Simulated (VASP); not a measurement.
Set up this calculation in VASP 6.6.1, as the native input.

* Task: single point
* Functional: PBE
* Potentials or basis: VASP PAW PBE potentials, release 64 (Mg)
* Cutoff: 520 eV
* k mesh: 16 × 16 × 16
* Occupations: fermi-dirac, width 0.05 eV
* Spin: no spin polarisation
* Dipole correction: no
* Further INCAR settings: ALGO = Fast; EDIFF = 1e-07; NBANDS = 7

The structure of Mg lies in POSCAR:

```
Mg
1.0
   -1.4765000000      1.4765000000      1.4765000000
    1.4765000000     -1.4765000000      1.4765000000
    1.4765000000      1.4765000000     -1.4765000000
Mg
1
Direct
    0.0000000000      0.0000000000      0.0000000000
```

This isn't the form of Mg at room conditions, which is hcp.

One way to write it, as run:

INCAR

```
SYSTEM = Mg
PREC     = Accurate       ! precision mode
ENCUT    = 520            ! plane-wave cutoff, eV
EDIFF    = 1E-7           ! SCF threshold, eV
ISMEAR   = -1             ! smearing method
SIGMA    = 0.05           ! smearing width, eV
LREAL    = .FALSE.        ! projectors in reciprocal space
LASPH    = .TRUE.         ! aspherical terms in the spheres
NELM     = 80             ! most SCF steps
ALGO     = Fast           ! electronic algorithm
ISIF     = 2              ! what is computed and relaxed
LWAVE    = .FALSE.        ! write WAVECAR
LCHARG   = .TRUE.         ! write CHGCAR
GGA      = PE             ! functional
LELF     = .TRUE.         ! ELF
LVHAR    = .TRUE.       
NBANDS   = 7              ! bands
```

KPOINTS

```
Automatic mesh
0
G
  16 16 16
  0 0 0
```

Potentials or basis: VASP PAW PBE potentials, release 64 (Mg).

The run is started by

```console
$ cat potpaw_PBE.64/Mg/POTCAR > POTCAR
$ mpirun -np 1 vasp_std > vasp.out
```

Results of the run:

```yaml
Pressure: 63.4 GPa
Band_gap_on_the_k_mesh: none (metal or under the smearing width)
```

Caveat: the pressure on the cell as given is tens of GPa.

Run time: 10 s on 1 thread of Intel(R) Xeon(R) Platinum 8259CL CPU @ 2.50GHz (Skylake/Cascade Lake), with other jobs on the host, peak memory 0.13 GiB.
